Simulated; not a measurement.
CaC2 (Immm) from a database structure, relaxed with r2SCAN. It is orthorhombic, Immm (No. 71); conventional cell a = 3.779 Å, b = 4.871 Å, c = 5.330 Å, 16.35 Å³ an atom. Ca is surrounded by 8 C at 2.62–2.74 Å; C is surrounded by 1 C at 1.25 Å and 4 Ca at 2.62–2.74 Å.

```xyz
3
Lattice="-1.8893 2.4354 2.6649 1.8893 -2.4354 2.6649 1.8893 2.4354 -2.6649" Properties=species:S:1:pos:R:3 pbc="T T T"
Ca    0.0000    0.0000    0.0000
C     1.8893    1.8110    0.0000
C     0.0000    0.6243    2.6649
```

3 runs of the program on this cell differ in the functional (and in the settings that go with it). Levels are in eV from each run's valence top; v1 is the last filled band, c1 the first empty one.

Run A, mean stress -0.3 GPa (compression positive):
```tsv
point	v2	v1	c1	c2
Γ	-0.28	0.00	4.59	5.99
X	-1.19	-0.67	6.71	7.47
F₂	-1.59	-0.81	7.81	8.12
```

Run B, mean stress +1.3 GPa (compression positive):
```tsv
point	v2	v1	c1	c2
Γ	-0.56	-0.31	2.38	3.63
X	-1.07	-0.88	4.42	4.89
F₂	-1.67	-0.72	5.26	5.62
```

Run C, mean stress -0.2 GPa (compression positive):
```tsv
point	v2	v1	c1	c2
Γ	-0.28	0.00	3.78	5.17
X	-1.14	-0.66	5.91	6.62
F₂	-1.55	-0.77	6.96	7.29
```

Task: Match the runs to PBE, HSE06, DDH-PBE0.

Result: A is DDH-PBE0, B is PBE, C is HSE06. In order of the gap: PBE 2.38, HSE06 3.78, DDH-PBE0 4.59 eV.

Spin-unpolarised throughout; all numbers are computed.

The program warns that its thresholds are loose for a hybrid's stress.

The meshes of the hybrids are coarse, so their gaps aren't converged to the digits shown.

Timing: 6 timed runs behind this (inputs of 3 atoms) took 2.3 to 64 s of wall time each (median 28 s), on 2 threads of Arm Neoverse V2. Among them: PBE band structure, 2.3 s; PBE relaxation, 6.2 s; r2SCAN relaxation, 14 s; HSE06 single point, 56 s. The times give a sense of scale, and aren't a controlled comparison. The hosts were shared, and the program was a development build.
